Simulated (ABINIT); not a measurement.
Runs of ABINIT 10.8.3 (patched build) on LuH2. The structure is cubic, space group Fm-3m (No. 225). The conventional cell has a = 5.033 Å, b = 5.033 Å, c = 5.033 Å, α = 90.00°, β = 90.00°, γ = 90.00°. Lu (site symmetry m-3m) is surrounded by 8 H at 2.18 Å. H (site symmetry -43m) has 4 Lu at 2.18 Å as nearest neighbours. 

| task | level | potentials or basis | cell | k mesh | cutoff (eV) | fine-grid cutoff | gap on the mesh (eV) | pressure (GPa) |
| --- | --- | --- | --- | --- | --- | --- | --- | --- |
| single point | LDA | JTH PAW LDA v2.0 | as given | 12 × 12 × 12 | 816 | 1414.99 eV | none | -6.5 |
| band structure | PBEsol | PseudoDojo NC SR PBEsol v0.4.1 standard | as given | 9 × 9 × 9 | 1361 | - | none | (a) |
| single point | PBE | JTH PAW PBE v2.0 | atoms moved at random, drawn with an rms of 0.05 Å | 9 × 9 × 9 | 680 | 1278.94 eV | none | -0.4 |
| band structure | LDA | JTH PAW LDA v2.0 | as given | 9 × 9 × 9 | 816 | 1414.99 eV | none | -6.5 |
| band structure | SOGGA | JTH PAW PBE v2.0 | as given | 9 × 9 × 9 | 816 | 1414.99 eV | none | -4.3 |

Alike in all rows: no spin polarisation; smearing fermi-dirac 0.05 eV.

Problem. Estimate the missing entries.

Solution. (a) -4.2.

Caveats: spin-orbit coupling is left out, which moves the levels of the heavy elements (some runs); the PAW data sets were made with another functional, which shifts forces and pressure a little (some runs).

A k mesh can miss the band edges, and the runs leave out spin-orbit coupling on Lu.

A gap of «none» marks a metal or a gap under the smearing width.

Wall times with 3 atoms in the input: LDA single point, 3.1 min; LDA band structure, 3.9 min; SOGGA band structure, 4.5 min; PBEsol band structure, 5.6 min; PBE single point, 17 min. They ran on one thread of Arm Neoverse V1 or Arm Neoverse V2. Launch command: `abinit run.abi > log 2>&1`. This isn't a like-for-like benchmark. The hosts were shared with other jobs, which can slow a run.
